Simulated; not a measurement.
**Ru: the effect of functional**

Crystal: Ru.

```
CELL_PARAMETERS angstrom
2.72372 0.00000 0.00000
-1.36186 2.35881 0.00000
0.00000 0.00000 4.31026
ATOMIC_POSITIONS crystal
Ru 0.66667 0.33333 0.75000
Ru 0.33333 0.66667 0.25000
```

The cell isn't the ideal one: volume scaled by 1.02.

Alike in all runs:

- Program: an electronic-structure code
- Task: single point
- Potentials or basis: all-electron LAPW, scalar-relativistic
- Basis error allowed: 0.001 eV/atom
- k mesh: 11 × 11 × 6
- Occupations: fermi-dirac, width 0.05 eV
- Spin: no spin polarisation

| functional | cutoff | pressure (GPa) |
| --- | --- | --- |
| LDA | 276 eV (chosen from the basis error) | ? |
| PBEsol | 277 eV (chosen from the basis error) | -12.2 |
| r2SCAN | 277 eV (chosen from the basis error) | -8.1 |

Task: What does the run with functional LDA give?

Result: Pressure -17.9 GPa.

Run times: 3 timed runs behind this (inputs of 2 atoms) took 10 to 15 s of wall time each, on one thread of AMD EPYC 7R13 (Zen 3) or Intel Xeon Platinum 8559C (Emerald Rapids). The hosts were shared with other jobs. The program was a development build.
